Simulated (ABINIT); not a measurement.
Here is an ABINIT 10.8.3 (patched build) calculation.

Contents of run.abi:

```
pp_dirpath "./"
pseudos "Sn.upf, S.upf"

acell 6.8767133675 6.8767133676 11.0889128993
rprim
     1.0000000000     0.0000000000     0.0000000000
    -0.5000000000     0.8660254038     0.0000000000
     0.0000000000     0.0000000000     1.0000000000
ntypat 2
znucl 50 16
natom 3
typat 1 2 2
xred
     0.0000000000     0.0000000000     0.0000000000
     0.6666666667     0.3333333333     0.7500000000
     0.3333333333     0.6666666667     0.2500000000

ecut 36.0

kptopt 1
ngkpt 6 6 4
nshiftk 1
shiftk 0.0 0.0 0.0

ixc 11

nband 17
occopt 3
tsmear 0.05 eV

nstep 100
tolvrs 1.0e-10

iomode 3
prtwf 0
prteig 0
prtebands 0
enunit 1
prtden 1
prtvha 1
prtvclmb 1
prtpot 1
prtelf 1
```

Potentials or basis: PseudoDojo NC SR PBE v0.4.1 standard.

Run with:

```console
$ mpirun --bind-to none -np 4 abinit run.abi > log 2>&1
```

Task: Estimate the largest force.

Result: 0.281 eV/Å.

Task: Estimate the band gap on the k mesh.

Result: 1.45 eV, indirect (least direct gap 1.94 eV).

Forces on the atoms (eV/Å):
```
Sn   0.000  0.000  0.000
S    0.000  0.000 -0.281
S    0.000  0.000  0.281
```

Caveat: spin-orbit coupling is left out, which moves the levels of the heavy elements. A k mesh can miss the band edges.

The PBE single point behind this (3 atoms in its input) took 18 s (wall time) on 4 MPI ranks of Intel Xeon Platinum 8488C (Sapphire Rapids). The host was shared with other jobs.
